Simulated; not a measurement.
Input of a run:

Contents of input.yaml:

```yaml
crystal:
  lattice:
    - [3.2671707815, 0.0, 0.0]
    - [-1.6335853908, 2.8294528953, 0.0]
    - [0.0, 0.0, 3.21706211]
  atoms:
    - { symbol: Ti, position_ang: [1.633585391, 0.943150965, 0.0] }
    - { symbol: S, position_ang: [0.0, 0.0, 1.608531055] }
hamiltonian:
  xc: r2scan
  pseudopotentials: { kind: nc, accuracy: standard, xc_functional: pbesol }
  dispersion: d3bjatm
kpoints:
  mp_grid: { grid: [9, 9, 8] }
scf:
  occupations: { method: gaussian, width: 0.1 }
output:
  forces: true
  stress: true
  eigenvalues: true
  bader: false
  populations: intrinsic
  write_density: true
  write_potential: true
  elf: true
  volumetric_format: npy
```

Potentials or basis: PseudoDojo standard (PBEsol files).

The run is started by

```bash
$ dft run input.yaml --threads 1 --pin off --max-ram 2560MiB --backend cpu --events-out ev --progress --plain --runs-dir out
```

(1) Estimate the pressure.

(2) Estimate the band gap on the k mesh.

Results:

(1) -3.2 GPa.

(2) none (metal or under the smearing width).

Caveat: the meta-GGA runs on potentials made for a GGA; the potentials were made for another functional, which shifts forces and pressure; pairwise dispersion overbinds metals, which lowers pressure and volume.

Cost: the run behind this (2 atoms in its input) took 24 s of wall time on one thread of Arm Neoverse V1, with a peak memory of 0.5 GiB. The host was shared, so the time is rough. The program was a development build.
